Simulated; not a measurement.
## LiMg: what symmetry allows forces and stress to be

```
CELL_PARAMETERS angstrom
1.55084 0.89538 5.17398
-1.55084 0.89538 5.17398
0.00000 -1.79075 5.17398
ATOMIC_POSITIONS crystal
Li 0.99016 0.99016 0.99016
Mg 0.50984 0.50984 0.50984
```

Theory: DFT PBE, scalar-relativistic, plane waves, PAW.

Settings: cutoff 420 eV, Γ-centred mesh 15×15×15 on the computed 2-atom cell, Gaussian smearing of 0.10 eV; no spin polarisation.

This distorted cell has space group R3m, with 6 operations.

Question: Without a calculation: in which directions can each atom feel a force?

Answer: A force must be left unchanged by every operation that keeps its atom in place, so it lies in the space that those operations leave fixed. Atoms that the group maps onto each other feel forces of one size.
```csv
atom,site symmetry,operations at the site,equivalent to atom,allowed force (Cartesian)
Li1,3m,6,1,"along (0.00, 0.00, 1.00)"
Mg2,3m,6,2,"along (0.00, 0.00, 1.00)"
```

That leaves 2 independent force components of 6, tied by 1 condition that the forces sum to zero, so 1 remains. A relaxation in this cell that keeps the symmetry moves the atoms in these directions alone.

Question: And the stress tensor?

Answer: It must be invariant under the point group, which leaves 2 independent components: yz, xz, xy vanish; xx = yy.

Question: Do the computed values obey this?

Answer: Yes. Forces (eV/Å):
```
Li1  0.000  0.000  0.544
Mg2  0.000  0.000 -0.544
```

Stress (GPa, compression positive, xx yy zz yz xz xy): 0.66 0.66 -0.23 0.00 0.00 0.00. The program imposes the same operations on density, forces and stress, so this confirms the analysis and is no independent test of the calculation.

Timing: the PBE single point behind this (2 atoms in its input) took 21 s (wall time) on one thread (processor not recorded). Command: `dft run input.yaml --threads 1 --pin off --max-ram 1331MiB --backend cpu --events-out ev --progress --plain --runs-dir out`. The program was a development build.
